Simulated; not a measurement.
Two states of GdB2

```
CELL_PARAMETERS angstrom
6.61995 0.00000 0.00000
-1.65499 2.86652 0.00000
0.00000 0.00000 3.93003
ATOMIC_POSITIONS crystal
B 0.16665 0.66670 0.50000
B 0.66665 0.66670 0.50000
B 0.33330 0.33330 0.50000
B 0.83330 0.33330 0.50000
Gd 0.00000 0.00000 0.00000
Gd 0.50000 0.00000 0.00000
```

Single point with PBE. Cutoff 420 eV, PAW datasets, 3×6×5 Γ-centred k mesh, fermi-dirac filling (width 0.1 eV).

State A: Gd5 up, Gd6 up (collinear spin). State B: Gd5 up, Gd6 down (collinear spin).

Problem. Which state is lower, and how do they differ?

Solution. State A is lower by 5.0 meV an atom at zero smearing; in free energy at this smearing B lies +4.1 meV an atom from A. So small a gap isn't resolved on this mesh where a state is a metal.

```csv
state,free energy (meV/atom),largest moment in a small sphere (μB),net moment (μB/cell),gap on mesh (eV),pressure (GPa),largest force (eV/Å)
A,0.0,6.98,14.48,metal,-0.8,0.00
B,4.1,6.93,0.00,metal,-0.9,0.04
```

Origin: a database entry at a rescaled volume. Caveats: the k mesh is coarse if the cell is a metal; f shells without a U or exact exchange are poorly placed.

Time and hardware: of two timed runs behind this (inputs of 6 atoms), the shorter needed 65 s of wall time and the longer 81 s, on one thread (processor not recorded). The program was a development build.
